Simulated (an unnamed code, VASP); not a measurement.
## One calculation of H4C, two programs

File INCAR:

```
SYSTEM = H4C
ALGO = Normal
EDIFF = 1E-6
EDIFFG = -0.01
ENCUT = 600
GGA = PE
IBRION = 2
ISIF = 3
ISMEAR = 0
IVDW = 12
LASPH = .True.
LCHARG = .False.
LREAL = .False.
LWAVE = .False.
NELM = 100
NSW = 100
PREC = Accurate
SIGMA = 0.02
```

The input KPOINTS:

```
k-points
0
Gamma
  8 8 8
  0 0 0
```

File POSCAR:

```
H4C
1.0
   -2.3115817295      2.3115817295      2.3115817295
    2.3115817295     -2.3115817295      2.3115817295
    2.3115817295      2.3115817295     -2.3115817295
H C
4 1
Direct
    0.0000000000      0.0000000000      0.7265366267
    0.7265366267      0.0000000000      0.0000000000
    0.0000000000      0.7265366267      0.0000000000
    0.2734633733      0.2734633733      0.2734633733
    0.0000000000      0.0000000000      0.0000000000
```

Input for the unnamed code:

```yaml
crystal:
  lattice:
    - [-2.3115817295, 2.3115817295, 2.3115817295]
    - [2.3115817295, -2.3115817295, 2.3115817295]
    - [2.3115817295, 2.3115817295, -2.3115817295]
  atoms:
    - { symbol: H, position: [0.0, 0.0, 0.7265366267] }
    - { symbol: H, position: [0.7265366267, 0.0, 0.0] }
    - { symbol: H, position: [0.0, 0.7265366267, 0.0] }
    - { symbol: H, position: [0.2734633733, 0.2734633733, 0.2734633733] }
    - { symbol: C, position: [0.0, 0.0, 0.0] }
basis:
  ecutwfc: 420
kpoints:
  mp_grid: { grid: [8, 8, 8] }
hamiltonian:
  xc: pbe
  dispersion: d3bj
scf:
  occupations: { method: gaussian, width: 0.02 }
output:
  forces: true
  stress: true
  eigenvalues: true
  write_density: true
  write_potential: true
  elf: true
  volumetric_format: npy
relax:
  adjacent_minimum: "off"
  f_tol: 0.01
  max_steps: 80
  cell: { stress_tol: 0.05 }
```

Alike in both runs: task relaxation of cell and atoms; functional PBE; dispersion D3(BJ); k mesh 8 × 8 × 8; occupations gaussian, width 0.02 eV; no spin polarisation.

```csv
,VASP,unnamed code
version,VASP 6.6.1,unnamed code
potentials or method,"VASP PAW PBE potentials, release 64 (H, C)","scalar-relativistic, plane waves, PAW"
plane-wave cutoff (eV),600,420
valence electrons in the cell,8,8
```

```csv
,VASP,unnamed code,unnamed code less VASP
"gap on the k mesh at the Fermi level, each at its own relaxed structure (eV)",7.82,7.82,-0.001
relaxed volume (Å³/atom),9.82,9.88,+0.063
relaxed cell length with the largest relative difference (Å),3.995,4.004,+0.0086
```

A k mesh can miss the band edges. PBE gaps usually lie below the measured ones, often by a third to a half.

Time and hardware:

|  | unnamed code | VASP |
| --- | --- | --- |
| wall time | 3.2 s | not given |
| run on | 1 thread | 1 core |
| processor | Arm Neoverse V2 | AMD EPYC 7R43 (Zen 3) |
| launch command | `dft run input.yaml --threads 1 --pin off --max-ram 2048MiB --backend cpu --events-out ev --progress --plain --runs-dir out` | `mpirun -np 1 vasp_std > vasp.out` |

Each time is that of a single run on a host shared with other jobs, which can slow it. The unnamed code's time covers its whole relaxation, of 2 steps. The unnamed code was a development build. These times show the scale of the cost.
